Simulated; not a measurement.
## MgCd under changes of volume

One of the cells (26.143 Å³/atom); the others are scaled copies at fixed shape and fractional positions:

```
Cd Mg
1.0
     0.00000    2.96791    2.96791
     2.96791    0.00000    2.96791
     2.96791    2.96791    0.00000
Cd Mg
1 1
Direct
  0.00000 0.00000 0.00000
  0.50000 0.50000 0.50000
```

The cell comes from a database or a generator and needn't be the stable form of this composition.

```yaml
Program: an electronic-structure code
Functional: PBE
Potentials_or_basis: built-in PAW
Cutoff: "420 eV (not typed: the program's choice for these potentials)"
k_mesh: 8 × 8 × 8
Occupations: fermi-dirac, width 0.05 eV
Spin: no spin polarisation
```

```csv
volume (Å³/atom),energy over the lowest point (meV/atom),pressure (GPa)
24.574,?,?
25.097,2.60,1.0
25.620,0.27,0.4
26.143,0.00,-0.2
26.666,1.58,-0.8
27.188,4.82,-1.3
27.711,9.55,-1.7
```

**Question.** What does the run at 24.574 Å³/atom give?

**Answer.** Energy over the lowest point 7.23 meV/atom; pressure 1.8 GPa.

Worked out: A Birch-Murnaghan fit of order 3 (a polynomial in V^(-2/3)) to the other rows has its minimum at 25.95 Å³/atom with B0 = V·E''(V) = 29 GPa and B' = 4.4. It gives 7.23 meV/atom at 24.574 Å³/atom, against the run's 7.23, and -dE/dV = 1.8 GPa, against 1.8.

Energies are extrapolated to zero smearing.

Timing: 7 timed runs behind this (PBE single point; inputs of 2 atoms) needed 0.83 to 1.1 s of wall time each (median 0.86 s), on 2 threads of Arm Neoverse V2. Launch command: `dft run input.yaml --threads 2 --pin off --max-ram 5120MiB --backend cpu --events-out ev --progress --plain --runs-dir out`. The hosts were shared with other jobs. The program was a development build.
